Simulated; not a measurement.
Space group I4/m (No. 87). a = 6.774 Å, b = 6.774 Å, c = 4.215 Å, α = 90.00°, β = 90.00°, γ = 90.00°
```json
{"atom": "Ho", "site": "2a", "symmetry": "4/m..", "x": "0.0000", "y": "0.0000", "z": "0.0000"}
{"atom": "Au", "site": "8h", "symmetry": "m..", "x": "0.1992", "y": "0.5992", "z": "0.0000"}
```

Equation of state of this HoAu4 structure (not necessarily the ground state), with shape and atoms relaxed at each volume where symmetry leaves them free. It has no gap at any of these volumes. Computed with an electronic-structure code, DFT PBE, scalar-relativistic, plane waves, PAW, and for the lanthanide a 4f-in-core norm-conserving potential.

Plane waves to 690 eV, a k mesh through Γ of 8×8×8 on the computed 5-atom cell and Gaussian smearing (0.10 eV); no spin polarisation.

```
V (Å³/atom)  E − E(largest V) (meV/atom)  P (GPa)
     17.019                        76.57    21.25
     17.599                        12.57    14.33
     18.180                       -28.60     8.62
     18.760                       -50.94     3.90
     19.340                       -57.72     0.00
     19.920                       -51.68    -3.20
     20.500                       -35.12    -5.82
     21.274                         0.00    -8.56
```

Problem. Fit a third-order Birch–Murnaghan equation, E = E0 + (9V0B0/16)·[(x − 1)³B0' + (x − 1)²(6 − 4x)] with x = (V0/V)^(2/3), to E(V).

Solution. V0 = 19.34 Å³/atom, B0 = 117 GPa, B0' = 5.5.

Spin-orbit coupling is left out, which matters for the bands of heavy elements.

The cell was found by a structure search, and a cell as deposited in COD relaxes into it.

The lanthanide is trivalent by construction, without f bands, f moments or other valences.

Timing: 4 of the runs behind this (PBE cell relaxation; inputs of 5 atoms) needed 50 s to 4 min of wall time each, on one thread of Arm Neoverse V1. Launch command: `dft run input.yaml --threads 1 --pin off --max-ram 2816MiB --backend cpu --events-out ev --progress --plain --runs-dir out`. The hosts were shared, and the program was a development build.
